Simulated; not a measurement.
# Yb₄Cl₆O: field gradients at two levels of theory

Cell: a structure deposited in the COD, its atoms then relaxed with PBE in this cell.

```cif
data_Yb4Cl6O
_symmetry_space_group_name_H-M 'P6_3mc'
_symmetry_Int_Tables_number 186
_cell_length_a 9.1460
_cell_length_b 9.1460
_cell_length_c 6.8940
_cell_angle_alpha 90.000
_cell_angle_beta 90.000
_cell_angle_gamma 120.000
loop_
_atom_site_label
_atom_site_type_symbol
_atom_site_symmetry_multiplicity
_atom_site_Wyckoff_symbol
_atom_site_fract_x
_atom_site_fract_y
_atom_site_fract_z
Yb1 Yb 2 b 0.3333 0.6667 0.4338
Yb3 Yb 6 c 0.1981 0.8019 0.0006
Cl9 Cl 6 c 0.4634 0.5366 0.7131
Cl15 Cl 6 c 0.1391 0.8609 0.3858
O O 2 b 0.3333 0.6667 0.1091
```

One atom of each set is listed.

First run. All values are calculated (DFT, PBE, plane waves and PAW, scalar-relativistic, 420 eV cutoff, Γ-centred 3×3×3 k-points, Fermi–Dirac smearing 0.02 eV), not measured.

| site | V_zz (10²¹ V/m²) | η |
| --- | --- | --- |
| Yb1 | -30.1 | 0.00 |
| Yb3 | -21.5 | 0.29 |
| Cl9 | 2.55 | 0.01 |
| Cl15 | -2.22 | 0.03 |
| O | 0.16 | 0.00 |

Second run. The same atoms and settings, except that spin–orbit coupling is included (fully relativistic PAW files).

(1) What does the second run give?

Answers

(1) 

| site | V_zz | η | change of V_zz |
| --- | --- | --- | --- |
| Yb1 | -30.2 | 0.00 | -0.06 |
| Yb3 | -21.4 | 0.30 | +0.06 |
| Cl9 | 2.59 | 0.02 | +0.04 |
| Cl15 | -2.29 | 0.04 | -0.07 |
| O | 0.15 | 0.00 | -0.01 |

The largest change of V_zz is on Cl15, from -2.22 to -2.29. In per cent, |V_zz| changes by 0 on Yb, +2 to +3 on Cl (all sites that start above 2).

For the first run: With a gap of 0.5 eV on this mesh, small gradients can still move by 0.1 × 10²¹ V/m² or more as the k-mesh gets denser.
For the second run: With no gap above 0.1 eV, as in a metal, the gradients can converge slowly in k. Semilocal functionals can leave a metal where correlation in the d or f shell opens a gap in the real compound, and that would change the values at and beside Yb.

Of two timed runs behind this (inputs of 22 atoms), the shorter needed 2.6 min of wall time and the longer 17 min, on one thread of Intel Xeon 6975P-C (Granite Rapids). Launch command: `dft run input.yaml --threads 1 --pin off --max-ram 3072MiB --backend cpu --events-out ev --progress --plain --runs-dir out`. The hosts were shared with other jobs. The program was a development build.
